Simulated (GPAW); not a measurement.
Runs of GPAW 26.7.0 on SiC. Symmetry: P6_3mc, No. 186, hexagonal system. The conventional cell has a = 3.076 Å, b = 3.076 Å, c = 10.071 Å, α = 90.00°, β = 90.00°, γ = 120.00°. Around Si (site symmetry 3m) lie 4 C at 1.88 to 1.89 Å. Around Si (site symmetry 3m) lie 4 C at 1.88 to 1.89 Å. C (site symmetry 3m) is surrounded by 4 Si at 1.88 to 1.89 Å. C (site symmetry 3m) has 4 Si at 1.88 to 1.89 Å as nearest neighbours. The cell is a database's computed one.

```tsv
task	level	potentials or basis	cell	band path	band points	optimizer	fmax	max steps	gap on the mesh (eV)	pressure (GPa)	largest force (eV/Å)
band structure	PBEint	PAW data sets generated in the run's folder for this functional, pw	as given	GMKGALHA,LM,KH	100	-	-	-	2.09	3.3	0.01
relaxation of cell and atoms	rSCAN	GPAW PAW data sets (gpaw-data 1.2.1), pw	relaxed	-	-	LBFGS	0.05 eV/Å	40	2.62	0.4	-
band structure	vdW-DF	GPAW PAW data sets (gpaw-data 1.2.1), pw	as given	GMKGALHA,LM,KH	80	-	-	-	(a)	-	0.01
relaxation of cell and atoms	BLYP	PAW data sets generated in the run's folder for this functional, pw	relaxed	-	-	FIRE	0.02 eV/Å	40	(b)	-0.2	-
```

Alike in all rows: no spin polarisation; k mesh 6 × 6 × 2; cutoff (eV) 800; smearing fermi-dirac 0.05 eV; the mesh is coarse, so values aren't converged.

Task: Fill in the values left out.

Result: (a) 2.49; (b) 2.51.

Caveats: the real-space grid changes only in steps as the cell moves (some runs); the PAW data sets were made with another functional, which shifts forces and pressure a little (some runs); the relaxation stopped at its first step, so nothing moved (some runs).

A k mesh can miss the band edges.

Wall times with 8 atoms in the input: rSCAN cell relaxation, 2 min; vdW-DF band structure, 3.3 min; PBEint band structure, 3.9 min; BLYP cell relaxation, 11 min. They ran on one thread of Arm Neoverse V1 or Arm Neoverse V2. Each time covers all that its run computed. The hosts were shared with other jobs.
